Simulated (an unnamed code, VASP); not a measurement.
# SnS2: VASP beside the unnamed code

Wanted: the spread between two codes on one cell, functional and k mesh. Of the first pair: The structure shown is the start of the unnamed-code relaxation below; VASP solves that cell, so the two are compared at the walk's first step.

Main program and level: unnamed code; plane waves, with VASP 6.6.1 beside it; PBE.

## (1) Starting point

The cell holds 3 atoms: 1 Sn and 2 S. Cell: a = 3.238 Å, b = 3.238 Å, c = 29.204 Å, α = 90.0°, β = 90.0°, γ = 120.0°. Vacuum lies along c. The height across the vacuum is the one that the program set for its solve, not the one typed.

## (2) the unnamed code: relaxation, PBE

The unnamed code runs on its default PAW (the set named soft_2) files.

The two programs are compared at the cell with which this relaxation starts, whose forces are those of its first step.

Input file input.yaml:

```yaml
crystal:
  lattice:
    - [3.23771135, 0.0, 0.0]
    - [-1.61885568, 2.80394028, 0.0]
    - [0.0, 0.0, 18.8475]
  atoms:
    - { symbol: Sn, position: [0.0, 0.0, 0.5] }
    - { symbol: S, position: [0.33333333, 0.66666667, 0.42831817] }
    - { symbol: S, position: [0.66666667, 0.33333333, 0.57168183] }
  periodic: [true, true, false]
kpoints:
  mp_grid: { grid: [9, 9, 1] }
scf:
  occupations: { method: fermi_dirac, width: 0.05 }
hamiltonian:
  xc: pbe
  pseudopotentials: { kind: paw }
output:
  forces: true
  stress: true
relax:
  f_tol: 0.02
  max_steps: 50
  cell: {}
```

On the command line:

```bash
dft run input.yaml --threads 4 --pin off --max-ram 8192MiB --backend cpu --events-out ev --progress --plain --runs-dir out
```

Numbers of over 12 decimals in the logs are rounded to 6 here.

What it wrote:

```text
Warning: crystal.periodic: the lattice vector that does not repeat stood 0.000° off the slab's normal, 18.848 Å along it as the deck builds it. The run solves the slab on a vector along the normal, 29.204 Å long, with every atom where it was (on the deck's vector they left 16.15 Å outside them, and the widest stretch free of ions among them is 1.35 Å). A fractional position that the run reports is one of the run's ce [...]
crystal.periodic: the lattice vector that does not repeat stood 0.000° off the slab's normal, 18.848 Å along it as the deck builds it. The run solves the slab on a vector along the normal, 29.204 Å long, with every atom where it was (on the deck's vector they left 16.15 Å outside them, and the widest stretch free of ions among them is 1.35 Å). A fractional position that the run reports is one of the run's cell, which [...]
Engine: dft, aarch64-unknown-linux-gnu
Pseudopotentials: kind: paw
Pseudopotential: Sn, paw, valence charge 14, recommended cutoff 420 eV (normal), Sn.paw
Pseudopotential: S, paw, valence charge 6, recommended cutoff 420 eV (normal), S.paw
Functional definition: PBE
  parameter kappa = 0.804
  parameter beta = 0.066725
  exchange = pbe_x(kappa = kappa, mu = beta*pi^2/3)
  correlation = pbe_c(beta = beta)
Crystal: 3 atoms, lattice volume = 265.125 Å³
Basis set: ecut = 420 eV, 5293 PW (Γ), exchange–correlation on 48×48×400 points (8 copies of the dense FFT grid, shifted against one another)
Bands: 17, of which v1, the nominal top of the filled ones, is band 13 counted from 1 (12 counted from 0)
Symmetry: 12 space group operations
Space group: P-3m1 (ITA 164), of the structure as read, at distance tolerance 6.4e-5 Å
k-points: 12 of 81
Non-local potential: Sn, projectors of the file, l = 0: 2, l = 1: 2, l = 2: 2, l = 3: 2
Non-local potential: S, projectors of the file, l = 0: 2, l = 1: 2, l = 2: 2
PAW form: soft (Blöchl's): semilocal exchange-correlation on the pseudo side does not see the compensation charge
PAW one-centre angular grid: Sn, 590 points (default); XC on 64 Gauss nodes
PAW one-centre angular grid: S, 110 points (default); XC on 64 Gauss nodes
Initial density: superposition of atomic densities (neutral atoms: chi_scale 0, normalization atom), corrected by the library's trained network
Initial wavefunctions: pseudopotential atomic-orbital guess
Functional: x = pbe(κ = 0.804, μ = 0.219515), c = pbe(β = 0.066725)
SCF iter   1: F=—  HF=-7826.580054 eV  |F-HF|=—  |Δ(HF+E_count)|=         —  Δρ=1.14e-3  dr2=3.55e-3  ethr=1.77e-3  ⟨swp⟩=17.7  Hψ=2417  notcnv=0
preconditioner: auto → none  [insulator: Δε(μ)=2.076 eV  Ē_g=17.454 eV  σ=0.050 eV  W_gap=1.00  n_scr=16 (ndim 8)  ℏωp=11.6 eV  f_vac=0.774  D(μ)=0.00/eV (n_scr^D=0)  ε∞_Penn≈1.4]
SCF iter   2: F=—  HF=-7826.577201 eV  |F-HF|=—  |Δ(HF+E_count)|=   2.85e-3  Δρ=5.41e-4  dr2=7.15e-4  ethr=1.37e-5  ⟨swp⟩=3.8  Hψ=754  notcnv=0
[...]
SCF iter   4: F=—  HF=-7829.464777 eV  |F-HF|=—  |Δ(HF+E_count)|=   2.05e-7  Δρ=9.82e-6  dr2=5.72e-7  ethr=1.18e-8  ⟨swp⟩=3.2  Hψ=347  notcnv=0
SCF iter   5: F=-7829.464777 eV  HF=-7829.464777 eV  |F-HF|=1.49e-8  |Δ(HF+E_count)|=   2.38e-8  Δρ=3.09e-6  dr2=2.08e-8  ethr=6.40e-10  ⟨swp⟩=7.2  Hψ=974  notcnv=0
SCF 6 converged in 5 iterations: F = -7829.464777 eV  dr2 = 2.08e-8
relax step   6: F+E_penalty+E_count = -7829.46477663 eV  Δ(F+E_penalty+E_count) = -4.227e-4 eV  max|allowed force component| = 6.435e-3 eV/Å  Δτ_max = 0.0002 Å  P = -0.000 N/m  Ω = 345.486 Å³  energy of the carried Pulay correction = -1.222e-2 eV  fix = [c, alpha, beta]  reactions: c -0.000 N/m  (5 SCF iters, dr2 threshold 1.66e-7 eV, accepted)
[...]
relax step   7: F+E_penalty+E_count = -7829.47762110 eV  Δ(F+E_penalty+E_count) = -1.284e-2 eV  max|allowed force component| = 1.412e-2 eV/Å  Δτ_max = 0.0000 Å  P = +0.101 N/m  Ω = 345.486 Å³  fix = [c, alpha, beta]  reactions: c +0.000 N/m  stress off target by 1.01e-1 N/m on what of the cell is left free  SCF on the basis re-selected at this cell (its energy is not comparable with the rows above)  (7 SCF iters)
[...]
relax step   8: F+E_penalty+E_count = -7829.47772709 eV  Δ(F+E_penalty+E_count) = -1.060e-4 eV  max|allowed force component| = 6.671e-4 eV/Å  Δτ_max = 0.0029 Å  P = +0.015 N/m  Ω = 346.356 Å³  energy of the carried Pulay correction = -4.390e-5 eV  fix = [c, alpha, beta]  reactions: c +0.000 N/m  (5 SCF iters, dr2 threshold 1.57e-8 eV, accepted)
[...]
relax step   9: F+E_penalty+E_count = -7829.47776992 eV  Δ(F+E_penalty+E_count) = -4.283e-5 eV  max|allowed force component| = 6.943e-4 eV/Å  Δτ_max = 0.0000 Å  P = +0.015 N/m  Ω = 346.356 Å³  fix = [c, alpha, beta]  reactions: c +0.000 N/m  stress off target by 1.46e-2 N/m on what of the cell is left free  SCF on the basis re-selected at this cell (its energy is not comparable with the rows above)  (6 SCF iters)
basis re-selected at this cell: Δ(F+E_penalty+E_count) = -4.283e-5 eV, ΔP = -0.000 N/m vs the last step (what re-selecting the basis moved, of the pressure what is left beyond the Pulay correction that the steps carried, after the strain that the cell walked since its last selection, with what the two solves' SCF thresholds leave and, on support functions, any second-order correction that the steps lacked; it is no m [...]
SCF converged after 6 iterations
Free energy (F): -7829.477770 eV
Harris-Foulkes:  -7829.477770 eV  (|F-HF|=2.18e-11)
Internal energy: -7829.477770 eV  (E = F + TS)
E sigma→0 (E₀):  -7829.477770 eV
Entropy (-TS):   -0.000000 eV (-0.000 meV/atom)
Fermi energy:    -6.001797 eV
--- Per-component energies (eV) ---
  E_band       = -458.813711
  E_kinetic    = 399.096800
  E_local      = -32081.780598  (includes V_loc(G=0)·N_el)
  E_nonlocal   = 26.842172
  E_hartree    = 15919.822551
  E_xc         = -574.024457
  E_vxc        = -267.796489  (∫ρ·V_xc dr)
  E_paw        = -5343.134386  (= ΣΔE_a)
  E_vpaw       = -374.820662  (= ΣTr[D̂ρ^β])
  E_aug_tail   = 0.000003  (compensation charges beyond the density's cutoff)
  E_ewald      = 13823.700148
  E_smearing   = -0.000000  (= −TS)
  E_closure    = -0.000000  (closes the sum)
  Σ components = -7829.477770   (vs F -7829.477770, Δ=0.00e0)
--- Forces (eV/Å), atoms counted from 1 ---
  atom   1  Sn     0.00000000     0.00000000     0.00000000
  atom   2  S      0.00000000    -0.00000000     0.00069432
  atom   3  S      0.00000000     0.00000000    -0.00069432
  max |Σ_I F_I| component: 1.85e-17 eV/Å
--- 2D stress c σ (N/m, compression-positive) ---
        0.014610      -0.000000      -0.000000
       -0.000000       0.014610       0.000000
       -0.000000       0.000000       0.000000
  P = ½ c Tr σ = 0.0146 N/m
--- Relaxed structure (7 steps of the walk, 7 accepted, 2 SCFs on fresh bases) ---
  F+E_penalty+E_count = -7829.47776992 eV   max|allowed force component| = 6.943e-4 eV/Å   (the final SCF, on the basis selected at the relaxed cell)
  cell:  # Å, volume = 346.3563 Å³
    - [3.700619, 3.2994810340313794e-9, 0]
    - [-1.850310, 3.204830, 0]
    - [0, 0, 29.204093]
  atoms:
    - { symbol: Sn, position: [0, 0, 0.322686] }
    - { symbol: S, position: [0.333333, 0.666667, 0.272052] }
    - { symbol: S, position: [0.666667, 0.333333, 0.373320] }
```

The job ended after 10 s (4 threads of Arm Neoverse V2, shared host; peak memory 0.58 GiB).

## (3) VASP: single point, PBE, start cell, pair 1

The same cell, functional, mesh and smearing now go to VASP, with its own data sets.

Lines of VASP's logs that name or quote its potential files are left out.

Input file INCAR:

```
SYSTEM = SnS2
PREC = Accurate
ENCUT = 400
EDIFF = 1E-06
NELM = 120
ISMEAR = -1
SIGMA = 0.05
LREAL = .FALSE.
ALGO = Normal
GGA = PE
NBANDS = 19
LORBIT = 11
LWAVE = .FALSE.
LCHARG = .FALSE.
ISIF = 2
LDIPOL = .TRUE.
IDIPOL = 3
DIPOL = 0.5 0.5 0.323
LVHAR = .TRUE.
LASPH = .TRUE.
GGA_COMPAT = .FALSE.
EFERMI = MIDGAP
NELMDL = -8
KPAR = 2
```

Input file POSCAR:

```
SnS2
1.0
    3.2377110000      0.0000000000      0.0000000000
   -1.6188560000      2.8039400000      0.0000000000
    0.0000000000      0.0000000000     29.2040930000
Sn S
1 2
Direct
    0.0000000000      0.0000000000      0.3226859331
    0.3333333333      0.6666666667      0.2764245067
    0.6666666667      0.3333333333      0.3689473595
```

Input file KPOINTS:

```
Automatic mesh
0
Gamma
9 9 1
0 0 0
```

PAW data sets: Sn_d and S (PBE family, release 64).

On the command line:

```bash
mpirun -np 2 vasp_std
```

What it wrote:

```text
[banner, memory and clock lines left out]
running    2 mpi-ranks, on    1 nodes
 distrk:  each k-point on    1 cores,    2 groups
 distr:  one band on    1 cores,    1 groups

 POSCAR found type information on POSCAR SnS
 POSCAR found :  2 types and       3 ions
 LDA part: xc-table for (Slater+PW92), standard interpolation
 POSCAR, INCAR and KPOINTS ok, starting setup
 FFT: planning ... GRIDC
 FFT: planning ... GRID_SOFT
 FFT: planning ... GRID
 WAVECAR not read
 entering main loop
       N       E                     dE             d eps       ncg     rms          rms(c)
DAV:   1     0.189313635488E+03    0.18931E+03   -0.10160E+04   552   0.910E+02
DAV:   2     0.968145277676E+01   -0.17963E+03   -0.17302E+03   612   0.233E+02
DAV:   3    -0.106016475461E+02   -0.20283E+02   -0.20243E+02   593   0.968E+01
DAV:   4    -0.110891159247E+02   -0.48747E+00   -0.48706E+00   690   0.170E+01
DAV:   5    -0.110963686365E+02   -0.72527E-02   -0.72511E-02   727   0.195E+00
DAV:   6    -0.110966704321E+02   -0.30180E-03   -0.30179E-03   714   0.288E-01
DAV:   7    -0.110966740921E+02   -0.36600E-05   -0.36601E-05   719   0.327E-02
DAV:   8    -0.110966742474E+02   -0.15530E-06   -0.15529E-06   618   0.582E-03    0.152E+01
DAV:   9    -0.104573740222E+02    0.63930E+00   -0.95442E-01   673   0.123E+01    0.999E+00
DAV:  10    -0.103714554743E+02    0.85919E-01   -0.10861E+00   679   0.810E+00    0.149E+00
DAV:  11    -0.103348750201E+02    0.36580E-01   -0.22555E-01   621   0.521E+00    0.958E-01
DAV:  12    -0.103353432329E+02   -0.46821E-03   -0.85595E-03   565   0.724E-01    0.411E-01
DAV:  13    -0.103351270730E+02    0.21616E-03   -0.12101E-03   717   0.561E-01    0.446E-01
DAV:  14    -0.103349194035E+02    0.20767E-03   -0.43539E-04   647   0.135E-01    0.151E-01
[...]
DAV:  20    -0.103352561449E+02   -0.10769E-04   -0.90357E-07   584   0.620E-03    0.149E-02
DAV:  21    -0.103352889434E+02   -0.32798E-04   -0.54528E-07   475   0.309E-03    0.105E-03
DAV:  22    -0.103352957043E+02   -0.67610E-05   -0.28682E-07   527   0.332E-03    0.154E-03
DAV:  23    -0.103353079711E+02   -0.12267E-04   -0.38247E-07   467   0.200E-03    0.330E-03
DAV:  24    -0.103353099468E+02   -0.19757E-05   -0.30991E-08   524   0.119E-03    0.273E-04
DAV:  25    -0.103353120330E+02   -0.20861E-05   -0.24691E-08   475   0.609E-04    0.565E-04
DAV:  26    -0.103353135576E+02   -0.15247E-05   -0.29241E-08   485   0.524E-04    0.304E-04
DAV:  27    -0.103353138438E+02   -0.28619E-06   -0.32665E-09   479   0.249E-04
   1 F= -.10335314E+02 E0= -.10335314E+02  d E =-.264988E-09
```

OUTCAR, selected parts (step 3):

```text
ion  position               nearest neighbor table
   1  0.000  0.000  0.323-   2 2.31   3 2.31   2 2.31   3 2.31   2 2.31   3 2.31
   2  0.333  0.667  0.276-   1 2.31   1 2.31   1 2.31
   3  0.667  0.333  0.369-   1 2.31   1 2.31   1 2.31

  LATTYP: Found a hexagonal cell.
 ALAT       =     3.2377110000
 C/A-ratio  =     9.0199814004

 Subroutine GETGRP returns: Found 12 space group operations
 (whereof  6 operations were pure point group operations)

The static configuration has the point symmetry C_3v.
 The point group associated with its full space group is D_3d.

 Found     12 irreducible k-points:

   k-points           NKPTS =     12   k-points in BZ     NKDIM =     12   number of bands    NBANDS=     19

   dimension x,y,z NGX =    24 NGY =   24 NGZ =  192
   dimension x,y,z NGXF=    48 NGYF=   48 NGZF=  384

   ENCUT  =  400.0 eV  29.40 Ry    5.42 a.u.   5.28  5.28 47.62*2*pi/ulx,y,z

   NELECT =      26.0000    total number of electrons

 k-points in reciprocal lattice and weights: Automatic mesh
   0.00000000  0.00000000  0.00000000       0.012
   0.11111111 -0.00000000  0.00000000       0.074
   0.22222222  0.00000000  0.00000000       0.074
   0.33333333 -0.00000000  0.00000000       0.074
   0.44444444  0.00000000  0.00000000       0.074
   0.11111111  0.11111111  0.00000000       0.074
   0.22222222  0.11111111  0.00000000       0.148
   0.33333333  0.11111111  0.00000000       0.148
   0.44444444  0.11111111  0.00000000       0.074
   0.22222222  0.22222222  0.00000000       0.074
   0.33333333  0.22222222  0.00000000       0.148
   0.33333333  0.33333333  0.00000000       0.025

 dipolmoment           0.000000      0.000000     -0.000000 electrons x Angstroem

 average (electrostatic) potential at core
       1-109.9427       2 -94.0334       3 -94.0334

 E-fermi :  -2.1853

 k-point     1 :       0.0000    0.0000    0.0000
  band No.  band energies     occupation
    ...
      9      -5.3543      2.00000
     10      -4.0255      2.00000
     11      -4.0255      2.00000
     12      -3.2893      2.00000
     13      -3.2893      2.00000
     14       0.9474      0.00000
     15       1.4736      0.00000
     16       2.4748      0.00000
     17       2.6980      0.00000
     18       2.8566      0.00000
    ...

 k-point     2 :       0.1111   -0.0000    0.0000
  band No.  band energies     occupation
    ...
      9      -5.4653      2.00000
     10      -5.1009      2.00000
     11      -4.5531      2.00000
     12      -4.1063      2.00000
     13      -3.2371      2.00000
     14       1.5253      0.00000
     15       1.9209      0.00000
     16       2.2870      0.00000
     17       2.7862      0.00000
     18       3.0534      0.00000
    ...

 k-point     3 :       0.2222    0.0000    0.0000
  band No.  band energies     occupation
    ...
      9      -7.5565      2.00000
     10      -5.6553      2.00000
     11      -5.4621      2.00000
     12      -4.8516      2.00000
     13      -3.3597      2.00000
     14       0.5584      0.00000
     15       2.4395      0.00000
     16       2.7253      0.00000
     17       3.3911      0.00000
     18       3.7816      0.00000
    ...

  Total       19.7347528     19.7347531     15.3248815     -0.0000035      0.0000000      0.0000000
  in kB      119.2591621    119.2591641     92.6098513     -0.0000213      0.0000000      0.0000000
  external PRESSURE =     110.3760592 kB  Pullay stress =       0.0000000 kB

  energy-cutoff  :      400.00
  volume of cell :      265.12
      direct lattice vectors                 reciprocal lattice vectors
     3.237711000  0.000000000  0.000000000     0.308860179  0.178320561  0.000000000
    -1.618856000  2.803940000  0.000000000     0.000000000  0.356641012  0.000000000
     0.000000000  0.000000000 29.204093000     0.000000000  0.000000000  0.034241776

 POSITION                                       TOTAL-FORCE (eV/Angst)
 -----------------------------------------------------------------------------------
      0.00000      0.00000      9.42375        -0.000000     -0.000000     -0.000000
     -0.00000      1.86929      8.07273         0.000000      0.000000     -5.683016
      1.61886      0.93465     10.77477        -0.000000      0.000000      5.683016
 -----------------------------------------------------------------------------------
    total drift:                               -0.000000      0.000000      0.000042

  FREE ENERGIE OF THE ION-ELECTRON SYSTEM (eV)
  ---------------------------------------------------
  free  energy   TOTEN  =       -10.3353138438 eV

  energy  without entropy=      -10.3353138436  energy(sigma->0) =      -10.33531384

 vacuum level on the upper side and lower side of the slab         2.784         2.784

 total charge
# of ion       s       p       d       tot
------------------------------------------
    1        1.034   1.523  10.429  12.986
    2        1.364   2.547   0.000   3.911
    3        1.364   2.547   0.000   3.911
--------------------------------------------------
tot          3.762   6.617  10.429  20.808

[... 3 further parts left out ...]
```

## (4) Differences

Known differences besides the potentials themselves: the unnamed code cuts the interaction across the vacuum, VASP repeats the sheet with a dipole correction (LDIPOL); the cutoff is 420 eV in the unnamed code and 400 eV in VASP. Total energies have different zeros and are not compared.

Forces (eV/Å; atoms numbered as in POSCAR):

```csv
atom,"unnamed code x, y, z","VASP x, y, z"
Sn1,"0.000, 0.000, 0.000","0.000, 0.000, 0.000"
S2,"0.000, 0.000, -5.725","0.000, 0.000, -5.683"
S3,"0.000, 0.000, 5.725","0.000, 0.000, 5.683"
```

The forces differ by 20 meV/Å r.m.s., which is 0.7 % of the r.m.s. force of 2.679 eV/Å (both taken over all components). Where the cell holds vacuum, a pressure given here is an average over it and none of the material.

## (5) the unnamed code: relaxation, PBE

This run makes the geometry at which the two programs are then compared.

The structure compared here is the end of the unnamed-code relaxation.

This is the run of step 2 again, met here at its other cell.

## (6) VASP: single point, PBE, relaxed cell, pair 2

The same cell, functional, mesh and smearing now go to VASP, with its own data sets.

INCAR is that of step 3.

Input file POSCAR:

```
SnS2
1.0
    3.7006189972      0.0000000033      0.0000000000
   -1.8503095014      3.2048300596      0.0000000000
    0.0000000000      0.0000000000     29.2040931637
Sn S
1 2
Direct
    0.0000000000      0.0000000000      0.3226859313
    0.3333333333      0.6666666667      0.2720521201
    0.6666666667      0.3333333333      0.3733197425
```

KPOINTS is that of step 3.

On the command line:

```bash
mpirun -np 2 vasp_std
```

What it wrote:

```text
[... set-up lines as in an earlier step ...]
 entering main loop
       N       E                     dE             d eps       ncg     rms          rms(c)
DAV:   1     0.173037633904E+03    0.17304E+03   -0.97190E+03   552   0.871E+02
DAV:   2     0.820416460904E+01   -0.16483E+03   -0.15938E+03   604   0.216E+02
DAV:   3    -0.130300295891E+02   -0.21234E+02   -0.21175E+02   562   0.889E+01
DAV:   4    -0.137264887283E+02   -0.69646E+00   -0.69562E+00   706   0.196E+01
[...]
DAV:  22    -0.132132308384E+02   -0.29379E-05   -0.33367E-08   477   0.711E-04    0.765E-04
DAV:  23    -0.132132325481E+02   -0.17096E-05   -0.20059E-08   456   0.541E-04    0.654E-04
DAV:  24    -0.132132334527E+02   -0.90464E-06   -0.15055E-08   464   0.617E-04
   1 F= -.13213233E+02 E0= -.13213233E+02  d E =-.273653E-07
```

From OUTCAR (step 6):

```text
  Total       -0.0412661     -0.0412661     -0.0402666     -0.0000000     -0.0000000      0.0000000
  in kB       -0.1908890     -0.1908890     -0.1862655     -0.0000000     -0.0000000      0.0000000
  external PRESSURE =      -0.1893478 kB  Pullay stress =       0.0000000 kB

 POSITION                                       TOTAL-FORCE (eV/Angst)
 -----------------------------------------------------------------------------------
      0.00000      0.00000      9.42375        -0.000000      0.000000      0.000000
     -0.00000      2.13655      7.94504         0.000000      0.000000      0.004909
      1.85031      1.06828     10.90246        -0.000000     -0.000000     -0.004909
 -----------------------------------------------------------------------------------
    total drift:                               -0.000000     -0.000000      0.000058

  FREE ENERGIE OF THE ION-ELECTRON SYSTEM (eV)
  ---------------------------------------------------
  free  energy   TOTEN  =       -13.2132334527 eV

  energy  without entropy=      -13.2132334254  energy(sigma->0) =      -13.21323344

[... 1 part as in an earlier step ...]

[... 2 further parts left out ...]
[key lines of the parts left out:]
E-fermi :  -3.7678
```

## (7) Comparison

The two programs side by side:

```csv
quantity,unnamed code,VASP,difference
gap on the k mesh (eV),1.637,1.635,+0.001
```

The largest component of a force difference here is 4 meV/Å. A gap on the mesh is an upper bound, since the band edges may lie between its points. Where the cell holds vacuum, a pressure given here is an average over it and none of the material.

## (8) What came out

```json
{
  "r.m.s. force difference (single point, PBE, start cell, pair 1)": "0.73 % of the r.m.s. force",
  "difference in gap on the k mesh (single point, PBE, relaxed cell, pair 2)": "0.0014 eV"
}
```

The r.m.s. force difference is 0.73 % of the r.m.s. force (single point, PBE, start cell, pair 1), within the 3 % picked in this series as the mark of a large difference. How closely two codes agree says nothing of how well the functional describes the real material.

[Lines on the potential files, build, host, timing and source positions are cut from VASP's logs without a mark.]

[Logs are printed without paths, hosts, clocks, repeated set-up lines and the standing remarks that a program may print on its own settings, such as how far it seeks lower states.]

[Hosts, paths, dates, database ids (printed as entryN), source tags and the programs' standing remarks are cut or masked in the printed files.]

[VASP runs that did not converge can be left out without a line of their own.]
